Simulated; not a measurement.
The system is MgAl2C2.

```xyz
5
Lattice="3.3770 0.0000 0.0000 -1.6885 2.9246 0.0000 0.0000 0.0000 5.8170" Properties=species:S:1:pos:R:3 pbc="T T T"
Al    1.6885    0.9749    3.6222
Al    0.0000    1.9497    2.1948
Mg    0.0000    0.0000    0.0000
C     1.6885    0.9749    1.5438
C     0.0000    1.9497    4.2732
```

| Item | Value |
| --- | --- |
| Program | unnamed code |
| Task | relaxation of cell and atoms |
| Functional | r2SCAN |
| Potentials or basis | built-in PAW |
| Cutoff | 500 eV (not typed: the program's choice for these potentials) |
| k mesh | 9 × 9 × 5 |
| Occupations | fermi-dirac, width 0.05 eV |
| Spin | no spin polarisation |

At the start: volume 11.49 Å³/atom.

Task: Where does the relaxation end?

Result: It ends after 7 steps and the volume is 11.40 Å³/atom (-0.8 %); space group P-3m1 (No. 164, to 0.05 Å).

The path:
```csv
step,energy change (eV),largest force (eV/Å),volume (Å³)
1,0.0000,3.1222,57.45
2,-0.3561,1.0014,56.42
3,-0.4566,0.5516,56.83
4,-0.4958,0.1959,56.96
5,-0.5010,0.0264,56.97
6,-0.5011,0.0005,56.99
7,-0.5010,0.0004,56.99
```

Final structure:
```xyz
5
Lattice="3.3727 0.0000 0.0000 -1.6864 2.9209 0.0000 0.0000 0.0000 5.7846" Properties=species:S:1:pos:R:3 pbc="T T T"
Al    1.6864    0.9736    3.7569
Al    0.0000    1.9472    2.0278
Mg    0.0000    0.0000    0.0000
C     1.6864    0.9736    1.5639
C     0.0000    1.9472    4.2207
```

Caveat: the plane-wave basis is chosen anew once the cell has moved, so the energies of steps on either side of that aren't comparable; the PAW data sets come from PBE, with cores solved anew for the run's functional, which leaves a small shift of forces and pressure.

Run time: the r2SCAN cell relaxation behind this (5 atoms in its input) took 26 s on 2 threads of Intel Xeon Platinum 8259CL (Skylake/Cascade Lake), with a peak memory of 0.56 GiB. The command was `dft run input.yaml --threads 2 --pin off --max-ram 5632MiB --backend cpu --events-out ev --progress --plain --runs-dir out`. The host was shared, and the program was a development build.
